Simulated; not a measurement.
## HgS: relaxation of cell and atoms with PBEsol

HgS:

```
Hg S
1.0
     0.00000    2.92585    2.92585
     2.92585    0.00000    2.92585
     2.92585    2.92585    0.00000
Hg S
1 1
Direct
  0.00000 0.00000 0.00000
  0.75000 0.75000 0.75000
```

Measurements of this composition are mostly on another form, of space group No. 152.

```yaml
Program: an electronic-structure code
Task: relaxation of cell and atoms
Functional: PBEsol
Potentials_or_basis: all-electron LAPW, scalar-relativistic
Basis_error_allowed: 0.001 eV/atom
k_mesh: 8 × 8 × 8
Occupations: fermi-dirac, width 0.05 eV
Spin: no spin polarisation
Target_pressure: 5 GPa
```

```json
{
  "Relaxed volume": "23.66 Å³/atom",
  "Relaxed cell": "a = 4.060 Å, b = 4.060 Å, c = 4.060 Å, α = 60.00°, β = 60.00°, γ = 60.00°",
  "Space group after relaxing (to 0.05 Å)": "F-43m (No. 216)",
  "Energy change on relaxing (the enthalpy is what falls)": "+24.1 meV/atom",
  "Ionic steps": "5",
  "Pressure after relaxing": "5.0 GPa"
}
```

Step by step:
```tsv
step	energy change (eV)	largest force (eV/Å)	volume (Å³)
1	0.0000	0.0000	50.09
2	0.0699	0.0000	46.70
3	0.0462	0.0000	47.39
4	0.0482	0.0000	47.32
5	0.0482	0.0000	47.32
```

Final structure:
```
Hg S
1.0
     0.00000    2.87085    2.87085
     2.87085    0.00000    2.87085
     2.87085    2.87085    0.00000
Hg S
1 1
Cartesian
  0.0000 0.0000 0.0000
  4.3063 4.3063 4.3063
```

It took 60 s on 1 thread of Arm Neoverse V1, with other jobs on the host, peak memory 0.31 GiB.

The run has no spin-orbit coupling, so splittings on Hg are missing.
